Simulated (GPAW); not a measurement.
Crystal: Ti.

```
CELL_PARAMETERS angstrom
-1.64100 1.64100 1.64100
1.64100 -1.64100 1.64100
1.64100 1.64100 -1.64100
ATOMIC_POSITIONS crystal
Ti 0.00000 0.00000 0.00000
```

This isn't the form of Ti at room conditions, which is hcp.

```yaml
Program: GPAW 26.7.0
Task: relaxation of cell and atoms
Functional: revPBE
Dispersion: D4
Potentials_or_basis: the program's PAW data sets (release 1.2.1) made for this functional
Cutoff: 600 eV
Basis: pw
k_mesh: 11 × 11 × 11
Occupations: fermi-dirac, width 0.05 eV
Spin: no spin polarisation
```

At the start: pressure -3.5 GPa; volume 17.68 Å³/atom.

**Question.** Where does the relaxation end?

**Answer.** Over 3 steps the energy falls by 3.8 meV/atom and the volume is 17.07 Å³/atom (-3.4 %); space group Im-3m (No. 229, to 0.05 Å).

Step by step:
```
step  energy change (eV)  largest force (eV/Å)  pressure (GPa)  volume (Å³)
   1              0.0000                0.0000           -3.48        17.68
   2             -0.0034                0.0000           -1.88        17.39
   3             -0.0038                0.0000            0.04        17.07
```

Final structure:
```yaml
crystal:
  lattice:
    - [-1.62195, 1.62195, 1.62195]
    - [1.62195, -1.62195, 1.62195]
    - [1.62195, 1.62195, -1.62195]
  atoms:
    - { symbol: Ti, position: [0.00000, 0.00000, 0.00000] }
```

Caveat: the real-space grid changes only in steps as the cell moves; pairwise dispersion overbinds metals, which lowers pressure and volume.

Timing: the revPBE+D4 cell relaxation behind this needed 27 s on one thread of Arm Neoverse V1. The host was shared, so the time is rough.
